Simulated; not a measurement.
# SiO₂: Field gradients at the nuclei

The cell is an entry of the Crystallography Open Database (COD; perhaps a calculated or model structure), ions relaxed with PBE at fixed cell.

Space group I2_12_12_1 (No. 24); a = 4.1154, b = 4.4201, c = 15.5724 Å.

```csv
site,Wyckoff,site symmetry,x,y,z
Si1,4c,..2,0.0000,0.2500,0.3108
Si3,4c,..2,0.5000,0.7500,0.0627
O5,8d,1,0.7397,0.5659,0.1282
O9,4a,2..,0.8224,0.0000,0.2500
O11,4b,.2.,0.7500,0.0563,0.5000
```

One atom of each set is listed; the run and its k-mesh use a cell of 12 atoms with edges of 8.35, 8.35, 8.35 Å.

All values are calculated (DFT, PBE, plane waves and PAW (field gradients read without the response of the frozen cores, which leaves them typically 4 to 6 % off), scalar-relativistic, 420 eV cutoff, Γ-centred 7×7×7 k-points, Fermi–Dirac smearing 0.02 eV), not measured.

V_zz is the principal component of the electric field gradient with the largest magnitude, η = (V_xx − V_yy)/V_zz and C_Q = eQV_zz/h.

¹⁷O: I = 5/2, Q = -25.58 mb. Quadrupole moments are those of Pyykkö's year-2017 table.

| site | atoms | first shell | V_xx, V_yy, V_zz (10²¹ V/m²) | η | C_Q (MHz) |
| --- | --- | --- | --- | --- | --- |
| Si1 | 2 | 4 O at 1.63–1.65 Å | -0.28, -0.91, 1.18 | 0.53 | – |
| Si3 | 2 | 4 O at 1.64–1.66 Å | -2.05, -2.28, 4.33 | 0.05 | – |
| O5 | 4 | 2 Si at 1.64–1.65 Å, angle 120° | -1.38, -7.62, 9.00 | 0.69 | -5.57 |
| O9 | 2 | 2 Si at 1.63 Å, angle 127° | -2.08, -6.93, 9.01 | 0.54 | -5.57 |
| O11 | 2 | 2 Si at 1.66 Å, angle 118° | -0.82, -8.71, 9.53 | 0.83 | -5.89 |

At O5 and O9 V_zz runs parallel to the line that joins its two neighbours (within 8°) in each case.

Si has no stable isotope with a ground-state quadrupole moment in the table, so no C_Q is given.

At this cell the principal stresses reach 5 GPa in size with PBE, which can matter for small gradients.

Timing: the run behind this (12 atoms in its input) took 2.1 min (wall time) on one thread of Intel Xeon Platinum 8259CL (Skylake/Cascade Lake), with a peak memory of 0.66 GiB. Launch command: `dft run input.yaml --threads 1 --pin off --max-ram 3072MiB --backend cpu --events-out ev --progress --plain --runs-dir out`. The host was shared, so the time is rough. The program was a development build.
